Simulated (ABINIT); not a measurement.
# WO3: single point with PBE

WO3:

```xyz
4
Lattice="3.8062 0.0000 0.0000 0.0000 3.8062 0.0000 0.0000 0.0000 3.8062" Properties=species:S:1:pos:R:3 pbc="T T T"
W     0.0402   -0.0244   -0.0205
O     1.9116   -0.0345    0.0010
O     0.0032    1.8668    0.0274
O    -0.0122   -0.0359    1.9506
```

The cell comes from a database or a generator and needn't be the stable form of this composition.

The cell isn't the ideal one: atoms moved at random, drawn with an rms of 0.05 Å.

```json
{
  "Program": "ABINIT 10.8.3 (patched build)",
  "Task": "single point",
  "Functional": "PBE",
  "Potentials or basis": "JTH PAW PBE v2.0",
  "Cutoff": "626 eV",
  "k mesh": "7 × 7 × 7",
  "Occupations": "fermi-dirac, width 0.05 eV",
  "Spin": "no spin polarisation"
}
```

- Pressure: 5.7 GPa
- Largest force: 0.468 eV/Å
- Band gap on the k mesh: 0.79 eV, indirect (least direct gap 1.78 eV)

Forces on the atoms (eV/Å):
```
W    0.317  0.096 -0.232
O   -0.281 -0.046  0.371
O   -0.038 -0.012  0.303
O    0.001 -0.038 -0.442
```

Stress tensor (GPa, compression positive):
```
5.46 0.00 0.04
0.00 4.61 0.03
0.04 0.03 7.02
```

Levels at points of the mesh, in eV from the valence-band top:
| k point | band 12 | band 13 | band 14 | band 15 | band 16 | band 17 | band 18 | band 19 | band 20 |
| --- | --- | --- | --- | --- | --- | --- | --- | --- | --- |
| (0.00, 0.00, 0.00) | -1.27 | -1.11 | -1.09 | -1.05 | -0.99 | 0.79 | 0.92 | 0.96 | 5.74 |

Wall time 4.4 min on 1 thread of Arm Neoverse V1 (shared host), peak memory 0.3 GiB.

Caveat: spin-orbit coupling is left out, which moves the levels of the heavy elements; an odd mesh through Γ misses points on the zone boundary, where band edges often lie; the atomic spheres overlap.
